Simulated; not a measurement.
Input deck for the program, then the block of the output on the nuclei.

The start is a refined structure from the COD.

```yaml
crystal:
  lattice:
    - [10.3029, 0.0, 0.0]
    - [0.0, 4.7411, 0.0]
    - [0.0, 0.0, 17.288]
  atoms:
    - { symbol: H, position: [0.952, 0.75, 0.715] }
    - { symbol: H, position: [0.548, 0.25, 0.215] }
    - { symbol: H, position: [0.452, 0.75, 0.785] }
    - { symbol: H, position: [0.048, 0.25, 0.285] }
    - { symbol: H, position: [0.963, 0.75, 0.641] }
    - { symbol: H, position: [0.537, 0.25, 0.141] }
    - { symbol: H, position: [0.463, 0.75, 0.859] }
    - { symbol: H, position: [0.037, 0.25, 0.359] }
    - { symbol: H, position: [0.871, 0.885, 0.674] }
    - { symbol: H, position: [0.629, 0.115, 0.174] }
    - { symbol: H, position: [0.371, 0.615, 0.826] }
    - { symbol: H, position: [0.129, 0.385, 0.326] }
    - { symbol: H, position: [0.129, 0.115, 0.326] }
    - { symbol: H, position: [0.371, 0.885, 0.826] }
    - { symbol: H, position: [0.629, 0.385, 0.174] }
    - { symbol: H, position: [0.871, 0.615, 0.674] }
    - { symbol: Pb, position: [0.66816, 0.75, 0.44155] }
    - { symbol: Pb, position: [0.83184, 0.25, 0.94155] }
    - { symbol: Pb, position: [0.16816, 0.75, 0.05845] }
    - { symbol: Pb, position: [0.33184, 0.25, 0.55845] }
    - { symbol: I, position: [0.47613, 0.25, 0.38364] }
    - { symbol: I, position: [0.02387, 0.75, 0.88364] }
    - { symbol: I, position: [0.97613, 0.25, 0.11636] }
    - { symbol: I, position: [0.52387, 0.75, 0.61636] }
    - { symbol: I, position: [0.80933, 0.75, 0.28586] }
    - { symbol: I, position: [0.69067, 0.25, 0.78586] }
    - { symbol: I, position: [0.30933, 0.75, 0.21414] }
    - { symbol: I, position: [0.19067, 0.25, 0.71414] }
    - { symbol: I, position: [0.84262, 0.25, 0.51297] }
    - { symbol: I, position: [0.65738, 0.75, 0.01297] }
    - { symbol: I, position: [0.34262, 0.25, 0.98703] }
    - { symbol: I, position: [0.15738, 0.75, 0.48703] }
    - { symbol: "N", position: [0.9132, 0.75, 0.6757] }
    - { symbol: "N", position: [0.5868, 0.25, 0.1757] }
    - { symbol: "N", position: [0.4132, 0.75, 0.8243] }
    - { symbol: "N", position: [0.0868, 0.25, 0.3243] }
kpoints:
  mp_grid: { grid: [3, 6, 2] }
scf:
  occupations: { method: fermi_dirac, width: 0.02 }
hamiltonian:
  xc: pbe
  pseudopotentials: { kind: paw }
output:
  forces: true
  stress: true
  populations: true
  efg:
    quadrupole_moments_barn: { H: 0.00285783, I: -0.68822, "N": 0.02044 }
    contact_densities: true
relax:
  f_tol: 0.02
  max_steps: 60
```

```sh
dft run input.yaml --threads 4 --pin off --max-ram 8192MiB --backend cpu --events-out ev --progress --plain --runs-dir out
```

The run relaxes the ions first, and the block belongs to the relaxed positions.

Of the output, the block on the nuclei alone is shown; the set-up, the SCF iterations, energies, forces and stress are cut. One atom of each set with nearly equal values is shown.

```
--- PAW observables at the nuclei: V_zz in 10²¹ V/m², potentials from the cell's mean, atoms counted from 1 ---
  atom   1  H  V_zz =    +3.024086   η = 0.0083   by run symmetry: allowed   C_q = +0.2090 MHz
            electrostatic potential = -36.951710 V   contact ρ = 2.994614 e/Å³
  atom   5  H  V_zz =    +2.790762   η = 0.0020   by run symmetry: allowed   C_q = +0.1928 MHz
            electrostatic potential = -36.952027 V   contact ρ = 2.943383 e/Å³
  atom   9  H  V_zz =    +2.798505   η = 0.0058   by run symmetry: allowed   C_q = +0.1934 MHz
            electrostatic potential = -36.964562 V   contact ρ = 2.953073 e/Å³
  atom  17  Pb V_zz =    +4.495366   η = 0.8410   by run symmetry: allowed
            electrostatic potential = -17472.996545 V   contact ρ = 16532763.030808 e/Å³
  atom  21  I  V_zz =    -2.826271   η = 0.4016   by run symmetry: allowed   C_q = +47.0322 MHz
            electrostatic potential = -8886.014690 V   contact ρ = 1603932.722823 e/Å³
  atom  25  I  V_zz =   +17.454218   η = 0.6111   by run symmetry: allowed   C_q = -290.4571 MHz
            electrostatic potential = -8886.293567 V   contact ρ = 1603924.934260 e/Å³
  atom  29  I  V_zz =   -15.262224   η = 0.3690   by run symmetry: allowed   C_q = +253.9800 MHz
            electrostatic potential = -8886.166144 V   contact ρ = 1603929.876498 e/Å³
  atom  33  N  V_zz =    +0.192384   η = 0.9603   by run symmetry: allowed   C_q = +0.0951 MHz
            electrostatic potential = -508.907207 V   contact ρ = 1411.180582 e/Å³
```

The relaxation (12 steps) took 8.3 min of wall time (33 min of CPU time) and 4.3 GiB at its peak, on 4 threads of Arm Neoverse V1 (aarch64; 8 cores open to the job, memory cap 8.0 GiB, no GPU), a shared host with a load of 0.3 a core.

Spin–orbit coupling is left out, which by the program's warning shifts gradients at and beside Pb by some per cent, and by up to a factor of two. The lattice is static: at room temperature ammonium may turn and average the couplings of its hydrogen. The database positions were far from equilibrium, so the relaxed structure may not be the compound's real one.
